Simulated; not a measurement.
Runs of the program on GaAs. Symmetry: F-43m, No. 216, cubic system. Conventional cell: a = 5.654 Å, b = 5.654 Å, c = 5.654 Å, α = 90.00°, β = 90.00°, γ = 90.00°. Around As (site symmetry -43m) lie 4 Ga at 2.45 Å. Ga (site symmetry -43m) is surrounded by 4 As at 2.45 Å.

```tsv
task	level	potentials or basis	spin	cell	k mesh	cutoff (eV)	smearing	basis error allowed	gap on the mesh (eV)	pressure (GPa)	relaxed volume (Å³/atom)
band structure	r2SCAN	all-electron LAPW, scalar-relativistic	off	as given	8 × 8 × 8	316	fermi-dirac 0.05 eV	0.001 eV/atom	1.02	0.5	-
relaxation of cell and atoms	PBE	all-electron LAPW, scalar-relativistic	off	relaxed	8 × 8 × 8	-	fermi-dirac 0.05 eV	0.001 eV/atom	-	0.0	23.71
relaxation of cell and atoms	LDA	all-electron LAPW, scalar-relativistic	off	relaxed	8 × 8 × 8	-	fermi-dirac 0.05 eV	0.001 eV/atom	0.48	0.0	21.99
relaxation of cell and atoms	PBEsol+D3(BJ)	all-electron LAPW, scalar-relativistic	off	relaxed	8 × 8 × 8	-	fermi-dirac 0.05 eV	0.001 eV/atom	0.65	0.0	(a)
band structure	LDA	all-electron LAPW, scalar-relativistic	off	as given	8 × 8 × 8	316	fermi-dirac 0.05 eV	0.001 eV/atom	0.28	-1.9	-
relaxation of cell and atoms	revPBE	all-electron LAPW, scalar-relativistic	off	relaxed	8 × 8 × 8	-	fermi-dirac 0.05 eV	0.001 eV/atom	-	0.0	(b)
single point	PBE	all-electron PAW datasets made for the crystal	off	as given	6 × 6 × 6	220	fermi-dirac 0.05 eV	-	0.52	3.3	-
relaxation of cell and atoms	RPBE	all-electron LAPW, point nuclei	collinear, ferromagnetic start	relaxed	8 × 8 × 8	-	methfessel-paxton 0.1 eV	0.002 eV/atom	0.08	0.0	(c)
single point	PBE0	all-electron PAW datasets made for the crystal	off	as given	6 × 6 × 6	360	fermi-dirac 0.05 eV	-	2.02	-	-
relaxation of cell and atoms	revPBE+D4	all-electron LAPW, scalar-relativistic	off	relaxed	8 × 8 × 8	-	fermi-dirac 0.05 eV	0.001 eV/atom	0.68	0.0	22.39
relaxation of cell and atoms	RPBE+D4	all-electron LAPW, scalar-relativistic	off	relaxed	8 × 8 × 8	-	fermi-dirac 0.05 eV	0.001 eV/atom	0.77	0.0	22.24
```

**Question.** Estimate the missing entries.

**Answer.** (a) 21.98; (b) 24.23; (c) 24.43.

A k mesh can miss the band edges, and the runs leave out spin-orbit coupling on As, Ga.

Not every run made on this cell is shown here.

Run times: 11 timed runs behind this (inputs of 2 atoms) took 19 s to 9.5 min of wall time each (median 43 s), on one thread of various Arm Neoverse and Intel Xeon processors. Of these: LDA band structure, 19 s; revPBE+D4 cell relaxation, 35 s; PBE cell relaxation, 38 s; revPBE cell relaxation, 47 s; r2SCAN band structure, 65 s; PBE0 single point, 9.5 min. Launch command of the longest: `dft run input.yaml --threads 1 --pin off --max-ram 3072MiB --backend cpu --events-out ev --progress --plain --runs-dir out`. The times give a sense of scale, and aren't a controlled comparison. The hosts were shared, and the program was a development build.
